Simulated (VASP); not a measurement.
# AlP (F-43m) in VASP: further runs

Aim: see how the results for AlP move with the level of theory and the settings. Levels: PBEsol, r2SCAN, PBE. Tasks: single point.

All numbers are computed with VASP 6.6.1; they aren't measurements. Logs are shortened: lines on timing, memory, paths and dates and some standing lists are left out, and cuts for length are marked.

**The experiment to reproduce.**

A printed reference work, data compilation reports, for a bulk crystal of AlP at 4.2 K: band gap 2.505 eV (indirect).

The runs below are set against these values where they give the same quantity.

## Step 1: The cell of the first run

Symmetry: F-43m, No. 216, cubic system. Conventional cell: a = 5.479 Å, b = 5.479 Å, c = 5.479 Å, α = 90.00°, β = 90.00°, γ = 90.00°. Al (site symmetry -43m) has 4 P at 2.37 Å within 3.1 Å. P (site symmetry -43m) has 4 Al at 2.37 Å within 3.1 Å.

## Step 2: Single point, PBEsol

The input, INCAR:

```
PREC = Accurate
ENCUT = 500
EDIFF = 1E-6
ISMEAR = 0
SIGMA = 0.01
LREAL = False
LASPH = True
NELM = 120
ALGO = Normal
ISIF = 2
LWAVE = False
LCHARG = False
GGA = PS
NBANDS = 11
GGA_COMPAT = False
```

The input, KPOINTS:

```
regular mesh
0
Gamma
  4 4 4
```

The input, POSCAR:

```
AlP
1.0
    0.0000000000      2.7392607946      2.7392607946
    2.7392607946      0.0000000000      2.7392607946
    2.7392607946      2.7392607946      0.0000000000
Al P
1 1
Direct
    0.0000000000      0.0000000000      0.0000000000
    0.2500000000      0.2500000000      0.2500000000
```

Potentials or basis: VASP PAW PBE potentials, release 64 (Al, P).

Command:

```
$ cat potpaw_PBE.64/Al/POTCAR potpaw_PBE.64/P/POTCAR > POTCAR
$ mpirun -np 1 vasp_std > vasp.out
```

OUTCAR:

```text
PREC = Accurate
   ENCUT = 500
   EDIFF = 1E-6
   ISMEAR = 0
   LREAL = False
   LASPH = True
   NELM = 120
   ISIF = 2
   GGA = PS

 ion  position               nearest neighbor table
   1  0.000  0.000  0.000-   2 2.37   2 2.37   2 2.37   2 2.37
   2  0.250  0.250  0.250-   1 2.37   1 2.37   1 2.37   1 2.37

  LATTYP: Found a face centered cubic cell.
 ALAT       =     5.4785215892

  Lattice vectors:

 A1 = (   0.0000000000,   2.7392607946,   2.7392607946)
 A2 = (   2.7392607946,   0.0000000000,   2.7392607946)
 A3 = (   2.7392607946,   2.7392607946,   0.0000000000)

Analysis of symmetry for initial positions (statically):
=====================================================================
 Subroutine PRICEL returns:
 Original cell was already a primitive cell.

 Routine SETGRP: Setting up the symmetry group for a
 face centered cubic supercell.

 Subroutine GETGRP returns: Found 24 space group operations
 (whereof 24 operations were pure point group operations)
 out of a pool of 48 trial point group operations.

The static configuration has the point symmetry T_d .

Analysis of symmetry for dynamics (positions and initial velocities):
=====================================================================
 Subroutine PRICEL returns:
 Original cell was already a primitive cell.

 Routine SETGRP: Setting up the symmetry group for a
 face centered cubic supercell.

 Subroutine GETGRP returns: Found 24 space group operations
 (whereof 24 operations were pure point group operations)
 out of a pool of 48 trial point group operations.

The dynamic configuration has the point symmetry T_d .

 Subroutine INISYM returns: Found 24 space group operations
 (whereof 24 operations are pure point group operations),
 and found     1 'primitive' translations

----------------------------------------------------------------------------------------

                                     Primitive cell

  volume of cell :      41.1084

  direct lattice vectors                    reciprocal lattice vectors
     0.000000000  2.739260795  2.739260795    -0.182530996  0.182530996  0.182530996
     2.739260795  0.000000000  2.739260795     0.182530996 -0.182530996  0.182530996
     2.739260795  2.739260795  0.000000000     0.182530996  0.182530996 -0.182530996

  length of vectors
     3.873899767  3.873899767  3.873899767     0.316152958  0.316152958  0.316152958

  position of ions in fractional coordinates (direct lattice)
     0.000000000  0.000000000  0.000000000
     0.250000000  0.250000000  0.250000000

  ion indices of the primitive-cell ions
   primitive index   ion index
                 1           1
                 2           2

----------------------------------------------------------------------------------------

 KPOINTS: regular mesh

Automatic generation of k-mesh.
 Grid dimensions read from file:
 generate k-points for:    4    4    4

 Generating k-lattice:

  Cartesian coordinates                     Fractional coordinates (reciprocal lattice)
    -0.045632749  0.045632749  0.045632749     0.250000000  0.000000000  0.000000000
     0.045632749 -0.045632749  0.045632749     0.000000000  0.250000000  0.000000000
     0.045632749  0.045632749 -0.045632749     0.000000000  0.000000000  0.250000000

  Length of vectors
     0.079038240  0.079038240  0.079038240

  Shift w.r.t. Gamma in fractional coordinates (k-lattice)
     0.000000000  0.000000000  0.000000000

 Subroutine IBZKPT returns following result:
 ===========================================

 Found      8 irreducible k-points:

 Following reciprocal coordinates:
            Coordinates               Weight
  0.000000  0.000000  0.000000      1.000000
  0.250000  0.000000  0.000000      8.000000
  0.500000  0.000000  0.000000      4.000000
  0.250000  0.250000  0.000000      6.000000
  0.500000  0.250000  0.000000     24.000000
 -0.250000  0.250000  0.000000     12.000000
  0.500000  0.500000  0.000000      3.000000
 -0.250000  0.500000  0.250000      6.000000
   k-points           NKPTS =      8   k-points in BZ     NKDIM =      8   number of bands    NBANDS=     11
   number of dos      NEDOS =    301   number of ions     NIONS =      2
   total plane-waves  NPLWV =  21952
   dimension x,y,z NGX =    28 NGY =   28 NGZ =   28
   dimension x,y,z NGXF=    56 NGYF=   56 NGZF=   56
   ions per type =               1   1
   NGX,Y,Z   is equivalent  to a cutoff of  12.02, 12.02, 12.02 a.u.
   NGXF,Y,Z  is equivalent  to a cutoff of  24.03, 24.03, 24.03 a.u.
 SYSTEM =  unknown system
   PREC   = accura    normal or accurate (medium, high low for compatibility)
   ISTART =      0    job   : 0-new  1-cont  2-samecut
   ICHARG =      2    charge: 1-file 2-atom 10-const
   ISPIN  =      1    spin polarized calculation?
   LNONCOLLINEAR =      F non collinear calculations
   LSORBIT =      F    spin-orbit coupling
   LASPH  =      T    aspherical Exc in radial PAW
   ENCUT  =  500.0 eV  36.75 Ry    6.06 a.u.   7.06  7.06  7.06*2*pi/ulx,y,z
   NELM   =    120;   NELMIN=  2; NELMDL= -5     # of ELM steps
   EDIFF  = 0.1E-05   stopping-criterion for ELM
   LREAL  =      F    real-space projection
   EDIFFG = 0.1E-04   stopping-criterion for IOM
   NSW    =      0    number of steps for IOM
   IBRION =     -1    ionic relax: 0-MD 1-quasi-New 2-CG
   NFREE  =      0    steps in history (QN), initial steepest desc. (CG)
   ISIF   =      2    stress and relaxation
   ISYM   =      2    0-nonsym 1-usesym 2-fastsym
   POTIM  = 0.5000    time-step for ionic-motion
   TEBEG  =    0.0;   TEEND  =   0.0 temperature during run
   PSTRESS=    0.0 pullay stress
   NELECT =       8.0000    total number of electrons
   NUPDOWN=      -1.0000    fix difference up-down
   EMIN   =  10.00;   EMAX   =-10.00  energy-range for DOS
   EFERMI =   0.00;   METHOD = LEGACY
   ISMEAR =     0;   SIGMA  =   0.01  broadening in eV -4-tet -1-fermi 0-gaus
   EFERMI_NEDOS =   21; number of points for ismear=-14 and -15
   IALGO  =     38    algorithm
   IMIX   =      4    mixing-type and parameters
     AMIX     =   0.40;   BMIX     =  1.00
     AMIX_MAG =   1.60;   BMIX_MAG =  1.00
  volume/ion in A,a.u.               =      20.55       138.71
  Fermi-wavevector in a.u.,A,eV,Ry     =   0.948698  1.792780 12.245630  0.900028
  Thomas-Fermi vector in A             =   2.076911
   LORBIT       =      0    0 simple, 1 ext, 2 COOP (PROOUT), +10 PAW based schemes
   GGA     = PS    functional components
   LHFCALC =     F    Hartree Fock is set to
   AEXX    =    0.0000 exact exchange contribution
   IVDW    =     0    specifies the selected vdW correction
   LEPSILON=     F    determine dielectric tensor
   LRPA    =     F    only Hartree local field effects (RPA)
 non-spin polarized calculation
 Gauss-broadening in eV      SIGMA  =   0.01
  energy-cutoff  :      500.00
  volume of cell :       41.11
 maximum number of plane-waves:      1056
   NGX = 15   NGY = 15   NGZ = 15

 number of electron       8.0000001 magnetization

 Free energy of the ion-electron system (eV)
  ---------------------------------------------------
  ext. energy  EPLUGINS =         0.00000000
  ---------------------------------------------------
  free energy    TOTEN  =       -10.89446164 eV

  energy without entropy =      -10.89446164  energy(sigma->0) =      -10.89446164

 E-fermi :   4.5818     XC(G=0):  -9.3116

 val. band max:        4.4832357193   @ k =   0.0000   0.0000   0.0000
 cond. band min:       5.9109910757   @ k =   0.5000   0.5000   0.0000
 fundamental gap:      1.4277553565
 Fermi energy:         4.5817866557

 k-point     1 :       0.0000    0.0000    0.0000
  band No.  band energies     occupation
      1      -6.9925      2.00000
      2       4.4832      2.00000
      3       4.4832      2.00000
      4       4.4832      2.00000
      5       7.5910      0.00000
      6       8.9532      0.00000
      7       8.9532      0.00000
      8       8.9532      0.00000
      9      13.2498      0.00000
     10      13.2498      0.00000
     11      14.4802      0.00000

 k-point     2 :       0.2500    0.0000    0.0000
  band No.  band energies     occupation
      1      -6.3357      2.00000
      2       1.2834      2.00000
      3       4.0382      2.00000
      4       4.0382      2.00000
      5       7.6695      0.00000
      6       9.5379      0.00000
      7       9.5379      0.00000
      8      11.2519      0.00000
      9      12.7079      0.00000
     10      12.7079      0.00000
     11      14.5911      0.00000

 k-point     3 :       0.5000    0.0000    0.0000
  band No.  band energies     occupation
      1      -5.3112      2.00000
      2      -1.0727      2.00000
      3       3.7175      2.00000
      4       3.7175      2.00000
      5       7.1580      0.00000
      6       9.2000      0.00000
      7       9.2000      0.00000
      8      12.5121      0.00000
      9      15.9472      0.00000
     10      15.9472      0.00000
     11      16.0774      0.00000

 k-point     4 :       0.2500    0.2500    0.0000
  band No.  band energies     occupation
      1      -6.1098      2.00000
      2       1.5713      2.00000
      3       3.1853      2.00000
      4       3.1853      2.00000
      5       7.2212      0.00000
      6       8.4324      0.00000
      7      11.4698      0.00000
      8      11.4698      0.00000
      9      12.3072      0.00000
     10      14.4240      0.00000
     11      17.9387      0.00000

 k-point     5 :       0.5000    0.2500    0.0000
  band No.  band energies     occupation
      1      -5.0487      2.00000
      2      -0.4378      2.00000
      3       1.7955      2.00000
      4       2.9262      2.00000
      5       7.1417      0.00000
      6       9.6745      0.00000
      7      11.2493      0.00000
      8      11.5028      0.00000
      9      15.1152      0.00000
     10      15.9982      0.00000
     11      17.6671      0.00000

 k-point     6 :      -0.2500    0.2500    0.0000
  band No.  band energies     occupation
      1      -5.4341      2.00000
      2       0.1193      2.00000
      3       1.6280      2.00000
      4       3.6375      2.00000
      5       8.1292      0.00000
      6      10.4463      0.00000
      7      10.5850      0.00000
      8      10.9522      0.00000
      9      12.0144      0.00000
     10      15.3867      0.00000
     11      17.5694      0.00000

 k-point     7 :       0.5000    0.5000    0.0000
  band No.  band energies     occupation
      1      -4.6484      2.00000
      2      -0.8420      2.00000
      3       2.3695      2.00000
      4       2.3695      2.00000
      5       5.9110      0.00000
      6       6.8287      0.00000
      7      15.3707      0.00000
      8      15.3707      0.00000
      9      16.3204      0.00000
     10      16.5079      0.00000
     11      16.5079      0.00000

 k-point     8 :      -0.2500    0.5000    0.2500
  band No.  band energies     occupation
      1      -4.5979      2.00000
      2      -0.4491      2.00000
      3       1.2832      2.00000
      4       1.6360      2.00000
      5       8.6815      0.00000
      6      10.3270      0.00000
      7      10.5038      0.00000
      8      10.7193      0.00000
      9      15.5826      0.00000
     10      16.3746      0.00000
     11      17.5954      0.00000

------------------------ aborting loop because EDIFF is reached ----------------------------------------

  FORCE on cell =-STRESS in cart. coord.  units (eV):
  Direction    XX          YY          ZZ          XY          YZ          ZX
  --------------------------------------------------------------------------------------
  -------------------------------------------------------------------------------------
  Total        0.0146392      0.0146392      0.0146392     -0.0000000      0.0000000     -0.0000000
  in kB        0.5705555      0.5705555      0.5705555     -0.0000000      0.0000000     -0.0000000
  external PRESSURE =       0.5705555 kB  Pullay stress =       0.0000000 kB

 VOLUME and BASIS-vectors are now :
 -----------------------------------------------------------------------------
  energy-cutoff  :      500.00
  volume of cell :       41.11
      direct lattice vectors                 reciprocal lattice vectors
     0.000000000  2.739260795  2.739260795    -0.182530996  0.182530996  0.182530996
     2.739260795  0.000000000  2.739260795     0.182530996 -0.182530996  0.182530996
     2.739260795  2.739260795  0.000000000     0.182530996  0.182530996 -0.182530996

 POSITION                                       TOTAL-FORCE (eV/Angst)
 -----------------------------------------------------------------------------------
      0.00000      0.00000      0.00000         0.000000     -0.000000     -0.000000
      1.36963      1.36963      1.36963        -0.000000      0.000000      0.000000
 -----------------------------------------------------------------------------------
    total drift:                                0.000000      0.000000      0.000000

  FREE ENERGIE OF THE ION-ELECTRON SYSTEM (eV)
  ---------------------------------------------------
  free  energy   TOTEN  =       -10.8944616408 eV

  energy  without entropy=      -10.8944616408  energy(sigma->0) =      -10.89446164
```

It took 8.2 s on 1 thread of AMD EPYC 7R13, shared host; peak memory 0.12 GiB.

What came out:

- Free energy: -10.8945 eV
- Pressure: 0.1 GPa
- Band gap on the k mesh: 1.43 eV, indirect (least direct gap 3.11 eV)

Caveat: the k points lie up to 0.50 Å⁻¹ apart; the PAW data sets were made with another functional, which shifts forces and pressure a little.

## Step 3: Single point, r2SCAN

POSCAR is that of step 2.

The input, INCAR.step1:

```
SYSTEM = AlP
ALGO = Normal
EDIFF = 1E-5
ENCUT = 550
GGA = PE
GGA_COMPAT = .FALSE.
ISMEAR = 0
LASPH = .TRUE.
LCHARG = .FALSE.
LREAL = .FALSE.
LWAVE = .TRUE.
NBANDS = 11
NELM = 120
PREC = Accurate
SIGMA = 0.01
```

The input, INCAR.step2:

```
SYSTEM = AlP
ALGO = Normal
EDIFF = 1E-6
ENCUT = 550
GGA_COMPAT = .FALSE.
ISIF = 2
ISMEAR = 0
ISTART = 1
LASPH = .TRUE.
LCHARG = .FALSE.
LMIXTAU = .TRUE.
LREAL = .FALSE.
LWAVE = .FALSE.
METAGGA = R2SCAN
NBANDS = 11
NELM = 120
PREC = Accurate
SIGMA = 0.01
```

The input, KPOINTS:

```
k-points
0
G
  4 4 4
  0 0 0
```

Potentials or basis: VASP PAW PBE potentials, release 64 (Al, P).

Command:

```
$ cat potpaw_PBE.64/Al/POTCAR potpaw_PBE.64/P/POTCAR > POTCAR
$ cp INCAR.step1 INCAR
$ mpirun -np 1 vasp_std > vasp.out
$ cp INCAR.step2 INCAR
$ mpirun -np 1 vasp_std > vasp.out
```

It took 50 s on 1 thread of AMD EPYC 7R13, shared host; peak memory 0.13 GiB.

The run converged. Its results:

* Free energy: -17.1242 eV
* Pressure: 0.1 GPa
* Band gap on the k mesh: 1.91 eV, indirect (least direct gap 3.91 eV)

Levels at points of the mesh, in eV from the valence-band top:
| k point | band 1 | band 2 | band 3 | band 4 | band 5 | band 6 | band 7 | band 8 | band 9 |
| --- | --- | --- | --- | --- | --- | --- | --- | --- | --- |
| (0.00, 0.00, 0.00) | -11.93 | 0.00 | 0.00 | 0.00 | 3.91 | 4.95 | 4.95 | 4.95 | 9.28 |
| (0.50, 0.00, 0.00) | -10.20 | -5.64 | -0.79 | -0.79 | 3.27 | 5.20 | 5.20 | 8.90 | 12.12 |
| (0.50, 0.50, 0.00) | -9.52 | -5.41 | -2.16 | -2.16 | 1.91 | 2.83 | 11.89 | 11.89 | 12.71 |

Caveat: the k points lie up to 0.50 Å⁻¹ apart; the PAW data sets were made with another functional, which shifts forces and pressure a little.

## Step 4: Single point, PBE

Changes to INCAR since step 2:

```diff
@@ -12,3 +12,3 @@
 LCHARG = False
-GGA = PS
+GGA = PE
 NBANDS = 11
```

The input, KPOINTS:

```
Automatic mesh
0
Gamma
  6 6 6
```

POSCAR is that of step 3.

Command:

```
$ cat potpaw_PBE.64/Al/POTCAR potpaw_PBE.64/P/POTCAR > POTCAR
$ mpirun -np 1 vasp_std > vasp.out
```

It took 13 s on 1 thread of AMD EPYC 7R13, shared host; peak memory 0.12 GiB.

Results (log left out):

```yaml
Free_energy: -10.3668 eV
Pressure: 1.3 GPa
Band_gap_on_the_k_mesh: 1.60 eV, indirect (least direct gap 3.22 eV)
```

Levels at points of the mesh, in eV from the valence-band top:
| k point | band 1 | band 2 | band 3 | band 4 | band 5 | band 6 | band 7 | band 8 |
| --- | --- | --- | --- | --- | --- | --- | --- | --- |
| (0.00, 0.00, 0.00) | -11.45 | 0.00 | 0.00 | 0.00 | 3.22 | 4.54 | 4.54 | 4.54 |
| (0.50, 0.00, 0.00) | -9.79 | -5.48 | -0.76 | -0.76 | 2.78 | 4.81 | 4.81 | 8.24 |
| (0.50, 0.50, 0.00) | -9.14 | -5.28 | -2.08 | -2.08 | 1.60 | 2.47 | 10.98 | 10.98 |

## Step 5: Single point, PBE

The input, INCAR:

```
SYSTEM = AlP
PREC     = Accurate       ! precision mode
ENCUT    = 500            ! plane-wave cutoff, eV
EDIFF    = 1E-6           ! SCF threshold, eV
ISMEAR   = 0              ! smearing method
SIGMA    = 0.01           ! smearing width, eV
LREAL    = .FALSE.        ! projectors in reciprocal space
LASPH    = .TRUE.         ! aspherical terms in the spheres
NELM     = 120            ! most SCF steps
ALGO     = Normal         ! electronic algorithm
ISIF     = 2              ! what is computed and relaxed
LWAVE    = .FALSE.        ! write WAVECAR
LCHARG   = .FALSE.        ! write CHGCAR
GGA      = PE             ! functional
NBANDS   = 11             ! bands
GGA_COMPAT= .FALSE.
```

The input, KPOINTS:

```
Automatic mesh
0
G
  8 8 8
  0 0 0
```

POSCAR is that of step 4.

Command:

```
$ cat potpaw_PBE.64/Al/POTCAR potpaw_PBE.64/P/POTCAR > POTCAR
$ mpirun -np 1 vasp_std > vasp.out
```

Wall time 21 s (1 thread of AMD EPYC 7R13, shared host); peak memory 0.12 GiB.

It converged, with:

```yaml
Free_energy: -10.3743 eV
Pressure: 1.3 GPa
Band_gap_on_the_k_mesh: 1.60 eV, indirect (least direct gap 3.22 eV)
```

Levels at points of the mesh, in eV from the valence-band top:
| k point | band 2 | band 3 | band 4 | band 5 | band 6 | band 7 |
| --- | --- | --- | --- | --- | --- | --- |
| (0.00, 0.00, 0.00) | 0.00 | 0.00 | 0.00 | 3.22 | 4.55 | 4.55 |
| (0.50, 0.00, 0.00) | -5.48 | -0.76 | -0.76 | 2.78 | 4.82 | 4.82 |
| (0.50, 0.50, 0.00) | -5.27 | -2.08 | -2.08 | 1.60 | 2.47 | 10.99 |

## Step 6: Summary

```tsv
level	k mesh	cutoff (eV)	gap on the mesh (eV)	pressure (GPa)
PBEsol	4 × 4 × 4	500	1.43	0.1
r2SCAN	4 × 4 × 4	550	1.91	0.1
PBE	6 × 6 × 6	500	1.60	1.3
PBE	8 × 8 × 8	500	1.60	1.3
```

Alike in all rows: task single point; potentials or basis VASP PAW PBE potentials, release 64 (Al, P); no spin polarisation; cell as given; smearing gaussian 0.01 eV.

Caveats: some runs use coarse meshes; the PAW data sets were made with another functional, which shifts forces and pressure a little (some runs).

Total energies depend on the potentials used, so only differences within one code and one set of settings carry meaning.

## Step 7: How close it comes

Step 4. Measured gap of AlP: 2.505 eV (indirect; 4.2 K; a printed reference work, data compilation). This calculation gives 1.60 eV (-0.91 eV). The value is that of PBE on a finite k mesh, which can miss the band edges, without temperature or zero-point motion. Semilocal functionals fall short of measured gaps as a rule.

Step 5. A measured gap of AlP is 2.505 eV (indirect; 4.2 K; a printed reference work, data compilation); the calculated 1.60 eV misses it by -0.91 eV. The value is that of PBE on a finite k mesh, which can miss the band edges, without temperature or zero-point motion. Semilocal functionals fall short of measured gaps as a rule.
